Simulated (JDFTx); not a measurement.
# CrN (P-6m2) in JDFTx: convergence with n bands

Aim: find how far n bands must go before the results for CrN settle, at PBEsol. This setting moves, with any that are tied to it; all else stays.

Everything below comes from runs of JDFTx 1.7.0 (patched build). Logs are shortened: lines on timing, memory, paths and dates and some standing lists are left out, and cuts for length are marked. The log counts tension as positive stress, the text compression.

## (1) The crystal as given

Symmetry: P-6m2, No. 187, hexagonal system. The conventional cell has a = 2.672 Å, b = 2.672 Å, c = 2.579 Å, α = 90.00°, β = 90.00°, γ = 120.00°. Cr (site symmetry -6m2) has 6 N at 2.01 Å as nearest neighbours. Around N (site symmetry -6m2) lie 6 Cr at 2.01 Å.

The cell comes from a database or a generator and needn't be the stable form of this composition.

## (2) With n bands 11

CrN.in reads:

```
lattice \
    5.0489431749    -2.5244715875     0.0000000000 \
    0.0000000000     4.3725130518     0.0000000000 \
    0.0000000000     0.0000000000     4.8734961122
coords-type Lattice
ion Cr     0.6666666667     0.3333333333     0.5000000000 1
ion N      0.3333333333     0.6666666667     0.0000000000 1

ion-species pseudo/Cr.upf
ion-species pseudo/N.upf
elec-cutoff 47 376
elec-ex-corr gga-PBEsol
kpoint-folding 9 9 8
elec-smearing Fermi 0.0018374661
elec-n-bands 11
spintype z-spin
initial-magnetic-moments Cr 3
elec-initial-magnetization 3 no
electronic-SCF nIterations 100 energyDiffThreshold 1e-09
electronic-minimize nIterations 30 energyDiffThreshold 1e-7
converge-empty-states yes
forces-output-coords Cartesian

dump-name run.$VAR
dump End Ecomponents EigStats BandEigs Kpoints Forces Stress
```

Potentials or basis: PseudoDojo-SR-PBEsol-0.4.1-standard with smoothed tails.

On the command line:

```console
$ jdftx -c 1 -i CrN.in -o CrN.out
```

Run time: 4 min. Hardware: 1 thread of Intel Xeon 6975P-C (Granite Rapids), shared host; peak memory 0.15 GiB.

No converged result was reached.

## (3) With n bands 12

CrN.in, as its differences from that of step 2:

```diff
@@ -14,3 +14,3 @@
 elec-smearing Fermi 0.0018374661
-elec-n-bands 11
+elec-n-bands 12
 spintype z-spin
```

Potentials or basis: PseudoDojo-SR-PBEsol-0.4.1-standard with smoothed tails.

On the command line:

```console
$ jdftx -c 1 -i CrN.in -o CrN.out
```

Wall time 2.4 min (1 thread of Intel Xeon 6975P-C (Granite Rapids), shared host); peak memory 0.16 GiB.

Results:

| Item | Value |
| --- | --- |
| Free energy | -2622.5878 eV |
| Pressure | -7.2 GPa |
| Band gap on the k mesh | none (metal or under the smearing width) |
| Net moment | -0.09 μB per cell |
| Absolute moment | 0.11 μB per cell |
| Site moments | Cr -0.10; N +0.01 μB |
| Loewdin charges | Cr +0.64; N -0.57 e |

## (4) With n bands 13

CrN.in, as its differences from that of step 3:

```diff
@@ -14,3 +14,3 @@
 elec-smearing Fermi 0.0018374661
-elec-n-bands 12
+elec-n-bands 13
 spintype z-spin
```

On the command line:

```console
$ jdftx -c 1 -i CrN.in -o CrN.out
```

Run time: 84 s. Hardware: 1 thread of Intel Xeon 6975P-C (Granite Rapids), shared host; peak memory 0.17 GiB.

Results:

* Free energy: -2622.5877 eV
* Pressure: -7.2 GPa
* Band gap on the k mesh: none (metal or under the smearing width)
* Net moment: 0.00 μB per cell
* Absolute moment: 0.00 μB per cell
* Loewdin charges: Cr +0.63; N -0.57 e

## (5) With n bands 14

CrN.in, as its differences from that of step 4:

```diff
@@ -14,3 +14,3 @@
 elec-smearing Fermi 0.0018374661
-elec-n-bands 13
+elec-n-bands 14
 spintype z-spin
```

On the command line:

```console
$ jdftx -c 1 -i CrN.in -o CrN.out
```

Wall time 70 s (1 thread of Intel Xeon 6975P-C (Granite Rapids), shared host); peak memory 0.17 GiB.

What came out:

```
Free energy            : -2622.5877 eV
Pressure               : -7.2 GPa
Band gap on the k mesh : none (metal or under the smearing width)
Net moment             : 0.00 μB per cell
Absolute moment        : 0.00 μB per cell
Loewdin charges        : Cr +0.63; N -0.57 e
```

## (6) With n bands 16

CrN.in, as its differences from that of step 5:

```diff
@@ -14,3 +14,3 @@
 elec-smearing Fermi 0.0018374661
-elec-n-bands 14
+elec-n-bands 16
 spintype z-spin
```

Potentials or basis: PseudoDojo-SR-PBEsol-0.4.1-standard with smoothed tails.

On the command line:

```console
$ jdftx -c 1 -i CrN.in -o CrN.out
```

It took 62 s on 1 thread of Intel Xeon 6975P-C (Granite Rapids), shared host; peak memory 0.17 GiB.

The run converged. Its results:

```yaml
Free_energy: -2622.5878 eV
Pressure: -7.2 GPa
Band_gap_on_the_k_mesh: none (metal or under the smearing width)
Net_moment: -0.09 μB per cell
Absolute_moment: 0.11 μB per cell
Site_moments: Cr -0.10; N +0.01 μB
Loewdin_charges: Cr +0.64; N -0.57 e
```

## (7) With n bands 20

CrN.in, as its differences from that of step 6:

```diff
@@ -14,3 +14,3 @@
 elec-smearing Fermi 0.0018374661
-elec-n-bands 16
+elec-n-bands 20
 spintype z-spin
```

On the command line:

```console
$ jdftx -c 1 -i CrN.in -o CrN.out
```

It took 74 s on 1 thread of Intel Xeon 6975P-C (Granite Rapids), shared host; peak memory 0.18 GiB.

Results (log left out):

* Free energy: -2622.5878 eV
* Pressure: -7.2 GPa
* Band gap on the k mesh: none (metal or under the smearing width)
* Net moment: 0.09 μB per cell
* Absolute moment: 0.11 μB per cell
* Site moments: Cr +0.10; N -0.01 μB
* Loewdin charges: Cr +0.64; N -0.57 e

## (8) With n bands 26

CrN.in, as its differences from that of step 7:

```diff
@@ -14,3 +14,3 @@
 elec-smearing Fermi 0.0018374661
-elec-n-bands 20
+elec-n-bands 26
 spintype z-spin
```

Potentials or basis: PseudoDojo-SR-PBEsol-0.4.1-standard with smoothed tails.

On the command line:

```console
$ jdftx -c 1 -i CrN.in -o CrN.out
```

Standard output:

```text
*************** JDFTx 1.7.0 (patched build) ***************

Input parsed successfully to the following command list (including defaults):
[... the input with its defaults ...]

---------- Setting up symmetries ----------

Found 24 point-group symmetries of the bravais lattice
Found 12 space-group symmetries with basis
Applied RMS atom displacement 2.91501e-10 bohrs to make symmetries exact.

---------- Initializing the Grid ----------
R =
[      5.04894     -2.52447            0  ]
[            0      4.37251            0  ]
[            0            0       4.8735  ]
unit cell volume = 107.59
G =
[    1.24446   0.718487         -0  ]
[          0    1.43697          0  ]
[          0         -0    1.28926  ]
Minimum fftbox size, Smin = [  48  48  44  ]
Chosen fftbox size, S = [  48  48  48  ]

---------- Initializing tighter grid for wavefunction operations ----------
R =
[      5.04894     -2.52447            0  ]
[            0      4.37251            0  ]
[            0            0       4.8735  ]
unit cell volume = 107.59
G =
[    1.24446   0.718487         -0  ]
[          0    1.43697          0  ]
[          0         -0    1.28926  ]
Minimum fftbox size, Smin = [  32  32  32  ]
Chosen fftbox size, S = [  32  32  32  ]

---------- Exchange Correlation functional ----------
Initalized PBEsol GGA exchange.
Initalized PBEsol GGA correlation.

---------- Setting up pseudopotentials ----------
Width of ionic core gaussian charges (only for fluid interactions / plotting) set to 0

Reading pseudopotential file 'pseudo/Cr.upf':
  'Cr' pseudopotential, 'PBESOL' functional
  Generated using ONCVPSP code by D. R. Hamann
  14 valence electrons, 4 orbitals, 6 projectors, 1001 radial grid points, with lMax = 2
    3S    l: 0   occupation:  2.0   eigenvalue: -2.711048
    3P    l: 1   occupation:  6.0   eigenvalue: -1.666113
    3D    l: 2   occupation:  5.0   eigenvalue: -0.107633
    4S    l: 0   occupation:  1.0   eigenvalue: -0.147586
  Core radius for overlap checks: 1.64 bohrs.

Reading pseudopotential file 'pseudo/N.upf':
  'N' pseudopotential, 'PBESOL' functional
  Generated using ONCVPSP code by D. R. Hamann
  5 valence electrons, 2 orbitals, 4 projectors, 1001 radial grid points, with lMax = 1
    2S    l: 0   occupation:  2.0   eigenvalue: -0.678237
    2P    l: 1   occupation:  3.0   eigenvalue: -0.258576
  Core radius for overlap checks: 1.31 bohrs.

Initialized 2 species with 2 total atoms.

Folded 1 k-points by 9x9x8 to 648 k-points.

---------- Setting up k-points, bands, fillings ----------
Adding inversion symmetry to k-mesh for non-inversion-symmetric unit cell.
Reduced to 60 k-points under symmetry.
Computing the number of bands and number of electrons
Calculating initial fillings.
nElectrons:  19.000000   nBands: 26   nStates: 120

----- Setting up reduced wavefunction bases (one per k-point) -----
average nbasis = 1656.048 , ideal nbasis = 1655.820

---------- Setting up ewald sum ----------
Optimum gaussian width for ewald sums = 1.690425 bohr.
Real space sum over 1331 unit cells with max indices [  5  5  5  ]
Reciprocal space sum over 2197 terms with max indices [  6  6  6  ]

---------- Allocating electronic variables ----------
Initializing wave functions:  linear combination of atomic orbitals
Note: number of bands (26) exceeds available atomic orbitals (14)
Cr (M=3) pseudo-atom majority spin occupations:   s ( 1 1 )  p ( 3 )  d ( 3.5 )
Cr (M=3) pseudo-atom minority spin occupations:   s ( 1 1 )  p ( 3 )  d ( 0.5 )
N pseudo-atom occupations:   s ( 2 )  p ( 3 )
	FillingsUpdate:  mu: +0.427499152  nElectrons: 19.000000  magneticMoment: [ Abs: 1.17469  Tot: +1.02052 ]
LCAOMinimize: Iter:   0  F: -95.9059653925794464  |grad|_K:  6.040e-03  alpha:  1.000e+00
	FillingsUpdate:  mu: +0.571786297  nElectrons: 19.000000  magneticMoment: [ Abs: 1.31356  Tot: +1.02076 ]
LCAOMinimize: Iter:   1  F: -96.2563953024867089  |grad|_K:  3.067e-03  alpha:  1.431e-01  linmin: -2.570e-01  cgtest:  8.648e-01
LCAOMinimize: Encountered beta<0, resetting CG.
[... 28 lines of inner loops ...]
LCAOMinimize: Iter:  13  F: -96.3619873106561187  |grad|_K:  3.247e-06  alpha:  4.630e-01  linmin:  7.634e-06  cgtest:  6.174e-03
	FillingsUpdate:  mu: +0.726362276  nElectrons: 19.000000  magneticMoment: [ Abs: 0.14147  Tot: +0.11458 ]
LCAOMinimize: Iter:  14  F: -96.3619874827591190  |grad|_K:  2.442e-06  alpha:  4.024e-01  linmin:  6.279e-06  cgtest: -1.568e-03
LCAOMinimize: Converged (|Delta F|<1.000000e-06 for 2 iters).

-------- Electronic minimization -----------
Will mix electronic density at each iteration.
	FillingsUpdate:  mu: +0.726362276  nElectrons: 19.000000  magneticMoment: [ Abs: 0.14147  Tot: +0.11458 ]
	FillingsUpdate:  mu: +0.724072400  nElectrons: 19.000000  magneticMoment: [ Abs: 0.14147  Tot: +0.11458 ]
SCF: Cycle:  0   F: -96.378119320581803   dF: -1.613e-02   |Residual|: 2.755e-02   |deigs|: 1.471e+00
	FillingsUpdate:  mu: +0.727211504  nElectrons: 19.000000  magneticMoment: [ Abs: 0.13626  Tot: +0.11179 ]
SCF: Cycle:  1   F: -96.378207687313761   dF: -8.837e-05   |Residual|: 1.341e-02   |deigs|: 1.356e-02
	FillingsUpdate:  mu: +0.725242007  nElectrons: 19.000000  magneticMoment: [ Abs: 0.13285  Tot: +0.10958 ]
SCF: Cycle:  2   F: -96.378165614457657   dF: +4.207e-05   |Residual|: 1.168e-02   |deigs|: 2.383e-03
	FillingsUpdate:  mu: +0.726618425  nElectrons: 19.000000  magneticMoment: [ Abs: 0.13043  Tot: +0.10803 ]
SCF: Cycle:  3   F: -96.378322810615757   dF: -1.572e-04   |Residual|: 1.530e-03   |deigs|: 1.255e-03
	FillingsUpdate:  mu: +0.726413737  nElectrons: 19.000000  magneticMoment: [ Abs: 0.12824  Tot: +0.10619 ]
SCF: Cycle:  4   F: -96.378323543118825   dF: -7.325e-07   |Residual|: 4.755e-04   |deigs|: 3.951e-04
	FillingsUpdate:  mu: +0.726445846  nElectrons: 19.000000  magneticMoment: [ Abs: 0.12644  Tot: +0.10475 ]
SCF: Cycle:  5   F: -96.378323610060576   dF: -6.694e-08   |Residual|: 2.768e-04   |deigs|: 2.283e-04
	FillingsUpdate:  mu: +0.726441486  nElectrons: 19.000000  magneticMoment: [ Abs: 0.12430  Tot: +0.10305 ]
SCF: Cycle:  6   F: -96.378323644057502   dF: -3.400e-08   |Residual|: 1.922e-04   |deigs|: 2.332e-04
	FillingsUpdate:  mu: +0.726438212  nElectrons: 19.000000  magneticMoment: [ Abs: 0.12281  Tot: +0.10187 ]
SCF: Cycle:  7   F: -96.378323663076955   dF: -1.902e-08   |Residual|: 1.666e-04   |deigs|: 2.338e-04
	FillingsUpdate:  mu: +0.726418072  nElectrons: 19.000000  magneticMoment: [ Abs: 0.11464  Tot: +0.09539 ]
SCF: Cycle:  8   F: -96.378323715105381   dF: -5.203e-08   |Residual|: 6.769e-05   |deigs|: 2.252e-04
	FillingsUpdate:  mu: +0.726408267  nElectrons: 19.000000  magneticMoment: [ Abs: 0.11382  Tot: +0.09470 ]
SCF: Cycle:  9   F: -96.378323717945037   dF: -2.840e-09   |Residual|: 2.593e-05   |deigs|: 1.594e-04
	FillingsUpdate:  mu: +0.726403858  nElectrons: 19.000000  magneticMoment: [ Abs: 0.11306  Tot: +0.09409 ]
SCF: Cycle: 10   F: -96.378323718409177   dF: -4.641e-10   |Residual|: 1.157e-05   |deigs|: 1.146e-04
	FillingsUpdate:  mu: +0.726404685  nElectrons: 19.000000  magneticMoment: [ Abs: 0.11288  Tot: +0.09394 ]
SCF: Cycle: 11   F: -96.378323718477077   dF: -6.790e-11   |Residual|: 2.096e-06   |deigs|: 9.882e-05
SCF: Converged (|Delta E|<1.000000e-09 for 2 iters).

Setting wave functions to eigenvectors of Hamiltonian
Converging empty states (this may take a while): |deigs|: 4.398e-04

# Stress tensor in Cartesian coordinates [Eh/a0^3]:
[  0.000259397            0            0  ]
[            0  0.000259397            0  ]
[            0            0  0.000217124  ]

# Ionic positions in lattice coordinates:
ion Cr   0.666666666666667   0.333333333333333   0.500000000000000 1
ion N   0.333333333333333   0.666666666666667   0.000000000000000 1

# Forces in Cartesian coordinates:
force Cr   0.000000000000000  -0.000000000000000   0.000000000000000 1
force N  -0.000000000000000  -0.000000000000000   0.000000000000000 1

# Energy components:
   Eewald =      -76.8499292569422181
       EH =       19.1598770509610148
     Eloc =      -63.5106129683853382
      Enl =       -7.4088065904846658
      Exc =      -16.1249480633104483
 Exc_core =        2.9138070535369485
       KE =       45.4427912876282605
-------------------------------------
     Etot =      -96.3778214869964529
       TS =        0.0005022314806221
-------------------------------------
        F =      -96.3783237184770769

IonicMinimize: Iter:   0  F: -96.378323718477077  |grad|_K:       -nan
IonicMinimize: None of the convergence criteria satisfied after 0 iterations.

#--- Lowdin population analysis ---
# oxidation-state Cr +0.635
# magnetic-moments Cr +0.105
# oxidation-state N -0.568
# magnetic-moments N -0.011

Dumping 'run.eigStats' ...
	eMin: -1.940131 at state 0 ( [ +0.000000 +0.000000 +0.000000 ] spin 1 )
	HOMO: +0.726242 at state 90 ( [ +0.111111 +0.222222 +0.000000 ] spin -1 )
	mu  : +0.726405
	LUMO: +0.726686 at state 76 ( [ +0.000000 +0.333333 +0.125000 ] spin -1 )
	eMax: +2.381468 at state 115 ( [ +0.333333 +0.333333 +0.000000 ] spin -1 )
	HOMO-LUMO gap: +0.000444
	Optical gap  : +0.023680 at state 66 ( [ +0.000000 +0.111111 +0.125000 ] spin -1 )
Done!
```

Wall time 87 s (1 thread of Intel Xeon 6975P-C (Granite Rapids), shared host); peak memory 0.21 GiB.

Results:

| Quantity | Value |
| --- | --- |
| Free energy | -2622.5878 eV |
| Pressure | -7.2 GPa |
| Band gap on the k mesh | none (metal or under the smearing width) |
| Net moment | 0.09 μB per cell |
| Absolute moment | 0.11 μB per cell |
| Site moments | Cr +0.10; N -0.01 μB |
| Loewdin charges | Cr +0.64; N -0.57 e |

## (9) Result

```
n bands  energy less the tightest run, at zero smearing (meV/atom)  absolute moment (μB)  SCF cycles  CPU time (s)  peak memory (GiB)
     11                                              not converged                     -           -             -                  -
     12                                                       0.02                  0.11          53           140               0.16
     13                                                       0.30                  0.00          26            84               0.17
     14                                                       0.30                  0.00          19            69               0.17
     16                                                       0.00                  0.11          11            62               0.17
     20                                                       0.00                  0.11          13            73               0.18
     26                                                       0.00                  0.11          12            86               0.21
```

Against the tightest run, the energy stays within 1 meV/atom from 12 on; the absolute moment stays within 0.02 μB from 16 on. The tightest run that finished is the yardstick and may itself not be fully converged.
